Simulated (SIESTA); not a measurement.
CuF2 under changes of volume

One of the cells (17.220 Å³/atom); the others are scaled copies at fixed shape and fractional positions:

```xyz
3
Lattice="3.7718 0.0000 0.0000 0.0000 3.7718 0.0000 0.0000 0.0000 3.6312" Properties=species:S:1:pos:R:3 pbc="T T T"
Cu    0.0000    0.0000    0.0000
F     0.0000    1.8859    0.0000
F     1.8859    0.0000    0.0000
```

The cell comes from a database or a generator and needn't be the stable form of this composition.

```yaml
Program: SIESTA 5.4.2
Functional: PBEsol
Potentials_or_basis: PseudoDojo 0.4 standard (PBEsol files)
Basis: DZP (energy shift 0.003 Ry; two zetas on semicore shells)
Grid_cutoff: 800 Ry
Energy_shift: 0.003 Ry
k_mesh: 7 × 7 × 7
Occupations: fermi-dirac, width 0.05 eV
Spin: no spin polarisation
```

```tsv
volume (Å³/atom)	energy over the lowest point (meV/atom)	pressure (GPa)
15.869	3.97	2.7
16.207	0.15	1.0
16.545	0.00	-0.7
17.220	9.19	-3.4
17.558	17.65	-4.5
17.895	?	?
```

What does the run at 17.895 Å³/atom give?

Energy over the lowest point 28.33 meV/atom; pressure -5.5 GPa.

Worked out: A Birch-Murnaghan fit of order 3 (a polynomial in V^(-2/3)) to the other rows has its minimum at 16.38 Å³/atom with B0 = V·E''(V) = 80 GPa and B' = 5.6 at fixed shape and positions, which overstates the stiffness. It gives 28.25 meV/atom at 17.895 Å³/atom, against the run's 28.33, and -dE/dV = -5.5 GPa, against -5.5.

Energies are extrapolated to zero smearing.

Caveats: short orbitals over semicore shells can move pressures by several GPa; the basis of atomic orbitals isn't converged, which shifts pressures, moduli and gaps; an odd number of electrons without spin polarisation forces a metal; a magnetic or distorted state may lie lower; the run has no spin polarisation.

Timing: 6 timed runs behind this (PBEsol single point; inputs of 3 atoms) took 23 to 25 s of wall time each (median 24 s), on one thread of Arm Neoverse V1. Launch command of the longest: `siesta < CuF2.fdf > CuF2.out 2>&1`. The hosts were shared, so the times are rough.
